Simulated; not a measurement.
LiPt: computed DOS

```
Li Pt
1.0
     2.74628    0.00000    0.00000
    -1.37314    2.37835    0.00000
     0.00000    0.00000    4.17047
Li Pt
1 1
Direct
  0.00000 0.00000 0.50000
  0.66667 0.33333 0.00000
```

The conventional cell has a = 2.746 Å, b = 2.746 Å, c = 4.170 Å, α = 90.00°, β = 90.00°, γ = 120.00°. Li (atom 1) is surrounded by 6 Pt at 2.62 Å and 6 Li at 2.75 Å. Around Pt (atom 2) lie 6 Li at 2.62 Å and 6 Pt at 2.75 Å.

The cell is the one relaxed in the Materials Project (mp-11807), not relaxed further here; entries there can be hypothetical.

Spin polarisation is left out, and whether a magnetic state lies lower isn't shown here.

No spin–orbit coupling, which matters for the heavy atoms here.

Method: DFT, PBE, all-electron LAPW, scalar-relativistic.

The runs use a Γ-centred 14×14×8 k mesh, Fermi–Dirac smearing of 0.03 eV, basis error target 0.5 meV/atom, no spin polarisation.

States per eV and cell, averaged over 0.4 eV, from -5.8 to 4.0 eV, with energies (bin centres) from the Fermi level; empty bins are left out. The partial columns, the largest 3 alone, are projections on Löwdin-orthogonalised atomic shells (those that the program's projection atoms carry: the occupied ones and, for some elements, an empty d or f shell; other empty shells have no column), summed over atoms of an element. Weights on diffuse s and p shells depend on that basis and aren't pure angular character.

```json
{"E (eV)": "-5.7", "total": "1.28", "Pt 5d": "0.90", "Li 2s": "0.05", "Pt 6s": "0.32"}
{"E (eV)": "-5.3", "total": "0.73", "Pt 5d": "0.53", "Li 2s": "0.03", "Pt 6s": "0.16"}
{"E (eV)": "-4.9", "total": "0.58", "Pt 5d": "0.49", "Li 2s": "0.02", "Pt 6s": "0.07"}
{"E (eV)": "-4.5", "total": "2.26", "Pt 5d": "2.11", "Li 2s": "0.08", "Pt 6s": "0.04"}
{"E (eV)": "-4.1", "total": "3.09", "Pt 5d": "2.71", "Li 2s": "0.25", "Pt 6s": "0.09"}
{"E (eV)": "-3.7", "total": "2.25", "Pt 5d": "1.88", "Li 2s": "0.15", "Pt 6s": "0.18"}
{"E (eV)": "-3.3", "total": "2.25", "Pt 5d": "1.83", "Li 2s": "0.09", "Pt 6s": "0.27"}
{"E (eV)": "-2.9", "total": "2.93", "Pt 5d": "2.57", "Li 2s": "0.06", "Pt 6s": "0.22"}
{"E (eV)": "-2.5", "total": "1.98", "Pt 5d": "1.73", "Li 2s": "0.07", "Pt 6s": "0.13"}
{"E (eV)": "-2.1", "total": "2.33", "Pt 5d": "2.10", "Li 2s": "0.06", "Pt 6s": "0.12"}
{"E (eV)": "-1.7", "total": "2.39", "Pt 5d": "2.20", "Li 2s": "0.05", "Pt 6s": "0.08"}
{"E (eV)": "-1.3", "total": "1.62", "Pt 5d": "1.51", "Li 2s": "0.03", "Pt 6s": "0.04"}
{"E (eV)": "-0.9", "total": "0.96", "Pt 5d": "0.84", "Li 2s": "0.04", "Pt 6s": "0.03"}
{"E (eV)": "-0.5", "total": "0.56", "Pt 5d": "0.42", "Li 2s": "0.07", "Pt 6s": "0.04"}
{"E (eV)": "-0.1", "total": "0.56", "Pt 5d": "0.38", "Li 2s": "0.10", "Pt 6s": "0.04"}
{"E (eV)": "0.3", "total": "0.60", "Pt 5d": "0.38", "Li 2s": "0.13", "Pt 6s": "0.05"}
{"E (eV)": "0.7", "total": "0.69", "Pt 5d": "0.36", "Li 2s": "0.19", "Pt 6s": "0.06"}
{"E (eV)": "1.1", "total": "0.74", "Pt 5d": "0.27", "Li 2s": "0.25", "Pt 6s": "0.07"}
{"E (eV)": "1.5", "total": "0.72", "Pt 5d": "0.20", "Li 2s": "0.26", "Pt 6s": "0.07"}
{"E (eV)": "1.9", "total": "0.73", "Pt 5d": "0.17", "Li 2s": "0.24", "Pt 6s": "0.08"}
{"E (eV)": "2.3", "total": "0.69", "Pt 5d": "0.13", "Li 2s": "0.19", "Pt 6s": "0.09"}
{"E (eV)": "2.7", "total": "0.65", "Pt 5d": "0.10", "Li 2s": "0.14", "Pt 6s": "0.11"}
{"E (eV)": "3.1", "total": "0.45", "Pt 5d": "0.06", "Li 2s": "0.08", "Pt 6s": "0.08"}
{"E (eV)": "3.5", "total": "0.40", "Pt 5d": "0.05", "Li 2s": "0.07", "Pt 6s": "0.06"}
{"E (eV)": "3.9", "total": "0.62", "Pt 5d": "0.08", "Li 2s": "0.10", "Pt 6s": "0.13"}
```

Q: Which of the resolved shells contributes most within 0.3 eV of the Fermi level?

A: Pt 5d, with 67 % of all states there; Li 2s follows with 19 %.

Q: Where is the centre of the filled Pt 5d states between -14 eV and the top of the filled states?

A: -3.10 eV from the Fermi level.

Timing: the run behind this (2 atoms in its input) took 39 s on one thread of Intel Xeon 6975P-C (Granite Rapids), with a peak memory of 0.56 GiB. Launch command: `dft run input.yaml --threads 1 --pin off --max-ram 2048MiB --backend cpu --events-out ev --progress --plain --runs-dir out`. The host was shared, and the program was a development build.
